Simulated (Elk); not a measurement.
An Elk run on La$_{3}$In with settings drawn from a wide range, so not all are converged; totals and levels move with the basis, and no second program has checked them. The calculation used DFT, Wu-Cohen GGA, all-electron APW+lo, Dirac cores, scalar-relativistic bands with second-variational spin-orbit coupling in Elk 11.2.3 with local patches. Elk's input is in atomic units.

Command: `OMP_NUM_THREADS=1 elk` The run took 0.02 s on 1 thread of Arm Neoverse V1, on a shared host, peak memory 0.03 GiB.

```
tasks
  0
  110
  115
  10
  33
  43
  53

xctype
  26

rgkmax
  8.5

gmaxvr
  18

lmaxapw
  10

lmaxo
  5

lmaxi
  3

nrmtscf
  2

nempty
  8

epspot
  1e-06

epsengy
  0.0001

maxscl
  100

swidth
  0.008

stype
  1

lradstp
  4

mixtype
  3

hmaxvr
  6

tforce
  .false.

autolinengy
  .true.

spinorb
  .true.

sppath
  './'

avec
  9.65650049684 0.00000000000 0.00000000000
  0.00000000000 9.65650049684 0.00000000000
  0.00000000000 0.00000000000 9.65650049684

atoms
  2
  'La.in'
  3
  0.000000000000 0.500000000000 0.500000000000   0.000 0.000 0.000
  0.500000000000 0.000000000000 0.500000000000   0.000 0.000 0.000
  0.500000000000 0.500000000000 0.000000000000   0.000 0.000 0.000
  'In.in'
  1
  0.000000000000 0.000000000000 0.000000000000   0.000 0.000 0.000

ngridk
  5 5 5

wplot
  120 100 1
  -0.55 0.3

plot3d
  0 0 0
  1 0 0
  0 1 0
  0 0 1
  26 26 26
```

Muffin-tin radii in the species files: La 2.52, In 2.34 bohr.

The cell comes from COD entry 1538091, which wasn't checked; take it as a given geometry. It differs from other determinations.

Q: What does the run give?

A: It refused before any iteration.
```
Error(init0): requested spin-polarised run with spin-unpolarised
 exchange-correlation functional
```
